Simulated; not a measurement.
## Choice of functional: GaNi

```
Ga Ni
1.0
     2.88600    0.00000    0.00000
     0.00000    2.88600    0.00000
     0.00000    0.00000    2.88600
Ga Ni
1 1
Cartesian
  0.0000 0.0000 0.0000
  1.4430 1.4430 1.4430
```

Atoms are numbered in the order listed.

Conventional cell: a = 2.886 Å, b = 2.886 Å, c = 2.886 Å, α = 90.00°, β = 90.00°, γ = 90.00°. Ga (atom 1) is surrounded by 8 Ni at 2.50 Å. Around Ni (atom 2) lie 8 Ga at 2.50 Å.

The cell comes from COD entry 1523760, which wasn't checked; take it as a given geometry.

One fixed cell is solved with several functionals by LAPW (all electrons), scalar-relativistically. A positive pressure means that the functional wants a larger cell.

The runs use a Γ-centred 14×14×14 k mesh, Fermi–Dirac smearing of 0.08 eV, basis error target 0.25 meV/atom, spin-polarised from start moments Ni2 1.5 μB (the moments died away, and the run ended non-magnetic).

(1) One of the runs gave P (GPa) = -1.49, lowest spin-up level at Γ above −25 eV, from the valence-band top or, without a gap, the Fermi level (eV) = -15.83. Which setting was it?
A. PBEsol
B. LDA
C. PBE
D. r²SCAN

Answers

(1) D. The full set:
```json
{"setting": "PBE", "P (GPa)": "5.60", "lowest spin-up level at Γ above −25 eV, from the valence-band top or, without a gap, the Fermi level (eV)": "-15.30"}
{"setting": "LDA", "P (GPa)": "-8.02", "lowest spin-up level at Γ above −25 eV, from the valence-band top or, without a gap, the Fermi level (eV)": "-15.34"}
{"setting": "PBEsol", "P (GPa)": "-2.17", "lowest spin-up level at Γ above −25 eV, from the valence-band top or, without a gap, the Fermi level (eV)": "-15.24"}
{"setting": "r²SCAN", "P (GPa)": "-1.49", "lowest spin-up level at Γ above −25 eV, from the valence-band top or, without a gap, the Fermi level (eV)": "-15.83"}
```

Run times: 4 timed runs behind this (inputs of 2 atoms) needed 55 s to 2.4 min of wall time each, on one thread of Arm Neoverse V1 (where recorded). Launch command: `dft run input.yaml --threads 1 --pin off --max-ram 3072MiB --backend cpu --events-out ev --progress --plain --runs-dir out`. Some hosts were shared, and the program was a development build.
